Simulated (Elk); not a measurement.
# PrSn3: Fourier components of the all-electron density

```yaml
crystal:
  lattice:
    - [4.72500, 0.00000, 0.00000]
    - [0.00000, 4.72500, 0.00000]
    - [0.00000, 0.00000, 4.72500]
  atoms:
    - { symbol: Pr, position: [0.00000, 0.00000, 0.00000] }
    - { symbol: Sn, position: [0.00000, 0.50000, 0.50000] }
    - { symbol: Sn, position: [0.50000, 0.00000, 0.50000] }
    - { symbol: Sn, position: [0.50000, 0.50000, 0.00000] }
```

Atoms are numbered in the order listed.

The conventional cell has a = 4.725 Å, b = 4.725 Å, c = 4.725 Å, α = 90.00°, β = 90.00°, γ = 90.00°. Pr (atom 1) has 12 Sn at 3.34 Å as nearest neighbours. Sn (atom 2) is surrounded by 4 Pr at 3.34 Å and 8 Sn at 3.34 Å.

The cell comes from COD entry 1539066, which wasn't checked; take it as a given geometry.

Where the f shell is localised, expect the real compound to differ from this run without U.

Runs of this kind can end on a higher state of the open shell or of the magnetic order, so this needn't be the ground state of the method.

Spin–orbit coupling is left out, though it moves levels of the heavy atoms by tenths of an eV or more.

All numbers below come from Elk 11.2.3 with local patches, DFT, PBE, all-electron APW+lo, Dirac cores, scalar-relativistic bands.

Numerical set-up: a Γ-centred 6×6×6 k mesh, Fermi–Dirac smearing of 0.0816 eV, R·Kmax = 8 on the mean sphere radius, lmax = 10, spin-polarised from start moments Pr1 up, ending with a cell moment of 2.23 μB; no run of a second program bears this one out, and levels, gaps and moments can depend on Elk's basis and start.

|F| is in electrons for the cell listed above (4 atoms), for atoms at rest (no thermal factor, no anomalous dispersion); h k l refer to that cell's reciprocal vectors, one member of each set of equal d and |F|.

```tsv
h k l	count	d (Å)	sin θ/λ (1/Å)	F modulus (e)
0 0 1	6	4.7250	0.106	?
0 1 -1	12	3.3411	0.150	7.32
1 1 1	8	2.7280	0.183	172.15
0 0 2	6	2.3625	0.212	165.09
1 2 0	24	2.1131	0.237	?
2 -1 -1	24	1.9290	0.259	6.68
2 -2 0	12	1.6705	0.299	145.48
2 -1 2	24	1.5750	0.317	6.19
3 0 0	6	1.5750	0.317	6.18
0 3 -1	24	1.4942	0.335	6.07
3 -1 1	24	1.4246	0.351	?
2 2 2	8	1.3640	0.367	132.16
0 3 -2	24	1.3105	0.382	5.91
3 -1 -2	48	1.2628	0.396	5.91
4 0 0	6	1.1813	0.423	121.98
1 0 -4	24	1.1460	0.436	5.83
2 -3 -2	24	1.1460	0.436	5.88
0 3 -3	12	1.1137	0.449	5.79
1 4 -1	24	1.1137	0.449	5.79
1 -3 -3	24	1.0840	0.461	115.87
```

Problem. Fill in the row 3 -1 1.

Solution. |F| = 135.03 e.

Problem. Fill in the row 1 2 0.

Solution. |F| = 6.77 e.

Problem. Fill in the row 0 0 1.

Solution. |F| = 7.93 e.

Problem. What is F(000)?

Solution. The number of electrons in the cell, 209.

Time and hardware: the Elk run behind this (4 atoms in its input) took 26 min of wall time on one thread (processor not recorded).
